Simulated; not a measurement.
# Equilibrium volume of SnSb by functional

```
Sn Sb
1.0
     0.00000    3.06500    3.06500
     3.06500    0.00000    3.06500
     3.06500    3.06500    0.00000
Sn Sb
1 1
Direct
  0.00000 0.00000 0.00000
  0.50000 0.50000 0.50000
```

The cell is COD entry 9008724, as deposited and not checked against the literature; nothing was relaxed.

Spin–orbit coupling is left out, though it moves levels of the heavy atoms by tenths of an eV or more.

All-electron LAPW, scalar-relativistic.

Numerical set-up: a Γ-centred 10×10×10 k mesh, Fermi–Dirac smearing of 0.05 eV, basis error target 1 meV/atom, no spin polarisation.

With PBE, a Birch–Murnaghan fit over five volumes gives V0 = 29.69 Å³/atom, B0 = 51.2 GPa and B0′ = 4.60. At the listed cell (28.79 Å³/atom) the functionals give these pressures:

| functional | P (GPa) |
| --- | --- |
| PBE | 1.68 |
| LDA | -2.42 |
| PBEsol | -1.09 |
| r²SCAN | 0.28 |

(1) Taking the stiffness at this cell, B = B0 + B0′P = 58.9 GPa, to hold for all functionals, estimate each one's zero-pressure volume for this shape.

(2) A second LDA run at V/V(cell) = 0.96 gives -0.12 GPa. Use both LDA points to improve its estimate.

(3) A second r²SCAN run at V/V(cell) = 1.04 gives -1.82 GPa. Use both r²SCAN points to improve its estimate.

Results:

(1) Murnaghan's form from the cell, V0 = V (1 − B0′P/B)^(−1/B0′), gives LDA 27.73, PBEsol 28.29, r²SCAN 28.93 Å³/atom, against 29.69 for PBE; in length, LDA -2.3 %, PBEsol -1.6 %, r²SCAN -0.9 % from PBE. Each functional's own stiffness differs, by 20 to 30 % at times, and the shifts of volume are uncertain by as much.

(2) The mean modulus over that step is −ΔP/Δln V = 56 GPa. A Murnaghan curve with the same B0′ through both points has B0 = 62 GPa and V0 = 27.59 Å³/atom, which replaces the first estimate of 27.73.

(3) The mean modulus over that step is −ΔP/Δln V = 54 GPa. A Murnaghan curve with the same B0′ through both points has B0 = 57 GPa and V0 = 28.93 Å³/atom, which confirms the first estimate of 28.93.

Run times: 10 timed runs behind this (inputs of 2 atoms) needed 10 to 20 s of wall time each (median 14 s), on one thread (processor not recorded). The program was a development build.
